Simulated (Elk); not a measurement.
BAs:

```
CELL_PARAMETERS angstrom
0.00000 2.38850 2.38850
2.38850 0.00000 2.38850
2.38850 2.38850 0.00000
ATOMIC_POSITIONS crystal
As 0.75000 0.75000 0.75000
B 0.00000 0.00000 0.00000
```

Base run:

```yaml
Program: Elk 11.2.3 (patched build)
Functional: LDA
Potentials_or_basis: APW+lo
rgkmax: 8
k_mesh: 10 × 10 × 10
Occupations: fermi-dirac, width 0.05 eV
Spin: spin-orbit coupling, no magnetisation
```

Its results: band gap on the k mesh 1.06 eV, indirect (least direct gap 3.05 eV).

**Question.** The run is repeated on the same cell with these changes: spin from spin-orbit coupling, no magnetisation to no spin polarisation; muffin-tin radii from As 2.13, B 1.59 bohr to B 1.56, As 2.08 bohr. What comes out?

**Answer.** Band gap on the k mesh 1.13 eV, indirect (least direct gap 3.26 eV).

Caveats: spin-orbit coupling enters by a second variation, which tends to give splittings of heavy p shells too low and no reliable volumes (some runs).

Not every run made on this cell is shown here.

Wall times with 2 atoms in the input: LDA band structure, 33 s on 2 threads; LDA band structure with spin-orbit coupling, 81 s on 4 threads. They ran on Arm Neoverse V2. The times give a sense of scale, and aren't a controlled comparison. The hosts were shared, so the times are rough.
